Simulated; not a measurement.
# What a change of settings does to a run on In

The cell is the one relaxed in the Materials Project (mp-1055994), not relaxed further here; entries there can be hypothetical. The listed cell was then made from it by scaling, straining or moving an atom.

First run: DFT, r2SCAN, all-electron LAPW, scalar-relativistic.

Command: `dft run input.yaml --threads 1 --pin off --max-ram 2048MiB --backend cpu --events-out ev --progress --plain --runs-dir out` The run took 20 s on 1 thread of Arm Neoverse V1, on a shared host, peak memory 0.41 GiB.

```yaml
crystal:
  lattice:
    - [-1.5967490426, 1.5967490426, 2.4424424774]
    - [1.5967490426, -1.5967490426, 2.4424424774]
    - [1.5967490426, 1.5967490426, -2.4424424774]
  atoms:
    - { symbol: In, position: [0.0, 0.0, 0.0] }
kpoints:
  mp_grid: { grid: [14, 14, 14] }
scf:
  occupations: { method: fermi_dirac, width: 0.03 }
hamiltonian:
  xc: r2scan
  pseudopotentials: { kind: all_electron, lapw: { basis_error: 0.001 } }
output:
  forces: true
  stress: true
  eigenvalues: true
```

Result: converged; pressure 2.58 GPa; 8 SCF iterations.

Spin–orbit coupling is left out, though it moves levels of the heavy atoms by tenths of an eV or more.

The input is then changed:

```diff
@@ -9,5 +9,6 @@
   mp_grid: { grid: [14, 14, 14] }
 scf:
-  occupations: { method: fermi_dirac, width: 0.03 }
+  occupations: { method: cold, width: 0.15 }
+  n_extra_bands: 8
 hamiltonian:
   xc: r2scan
```

Predict the outcome of the changed run.

It converged; energy at zero smearing -0.1 meV/atom from the first run; pressure 2.59 GPa; 7 SCF iterations.
